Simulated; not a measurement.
**Self-consistent states of Li2CuO2 (Immm)**

Level of theory: PBE+U, U = 8.0 eV, J = 0.5 eV (Liechtenstein form) on Cu d, fully localised double counting, 420 eV, PAW set soft_2, 8×8×8 mesh, Gaussian smearing of 0.05 eV; plane-wave PAW code unnamed.

```
Li Cu O
1.0
    -1.43011    1.82724    4.68870
     1.43011   -1.82724    4.68870
     1.43011    1.82724   -4.68870
Li Cu O
2 1 2
Cartesian
  0.0000 1.8272 2.6904
  1.4301 0.0000 1.9983
  0.0000 1.8272 0.0000
  0.0000 0.0000 3.3543
  0.0000 0.0000 6.0231
```

The structure is that of a cell as deposited in COD, unrelaxed.

Cell and atoms stay fixed, and the cell was started in 11 ways, with spin–orbit coupling. The starts were built for 9 d electrons on Cu, a formal count that the converged states needn't keep. Starting moments of the plain starts: Cu3 (1.00, 0.00, 0.00) μB (atoms counted from 1).

Energies count from the lowest free state found; constrained states (a lock kept on the moments, or spin off) can lie above or below free ones. A natural orbital (eigenvector of a shell's occupation matrix) is counted as filled above 0.75 (0.9 in a metal) and as partly filled from 0.35 up to that; ↑ and ↓ are the spin channels.

| state | reached from | ΔE (meV/atom) | gap (eV) | P (GPa) | cell spin moment (μB) | site spin moments (μB; Gaussian-weighted where vectors) | shell filling | orbital moments of the shells (μB) | Hubbard energy (eV/cell) | flags |
| --- | --- | --- | --- | --- | --- | --- | --- | --- | --- | --- |
| 1 | random orbitals: single harmonics, high spin (draw 1); natural orbitals of the symmetric run, filled by rank; from atoms, default search; 8 more | 0.0 | 1.22 | 4.1 | 0.99 | Cu3 (0.64, 0.00, 0.00); O4 (0.23, 0.00, 0.00); O5 (0.23, 0.00, 0.00) | Cu 9 filled, 1 partly filled of 10 spin orbitals, 9.36 e | Cu3 (0.03, 0.00, 0.00) | 1.11 | – |

The lowest free state (state 1) has a gap of 1.22 eV. Its natural occupations are Cu3 spinors: 0.42 0.98 0.98 0.99 1.00 1.00 1.00 1.00 1.00 1.00. Since all bands are wholly filled or empty, the fractional occupations (0.42) come from mixing of the shell with the neighbours' orbitals (covalency), not from partly filled bands.

All 11 free starts end within 3 meV/atom of the lowest, so here the result hardly hangs on the start.

With one Cu ion in the cell, Cu moments can't oppose each other.

In the lowest free state the fixed cell carries a pressure of 4.1 GPa and forces up to 0.48 eV/Å; relaxing would change energies and could change the order of close states.

A still lower state can't be excluded. U wasn't fitted or computed for this material, so the results show what this U gives and needn't match the real solid. A gap on the mesh alone may shrink between mesh points.

Run times: 11 timed runs behind this (inputs of 5 atoms) took 13 s to 2.8 min of wall time each (median 19 s), on 4 threads of AMD EPYC 9B45 (Zen 5). Launch command: `dft run input.yaml --threads 4 --pin off --max-ram 6144MiB --backend cpu --events-out ev --progress --plain --runs-dir out`. The hosts were shared with other jobs. The program was a development build.
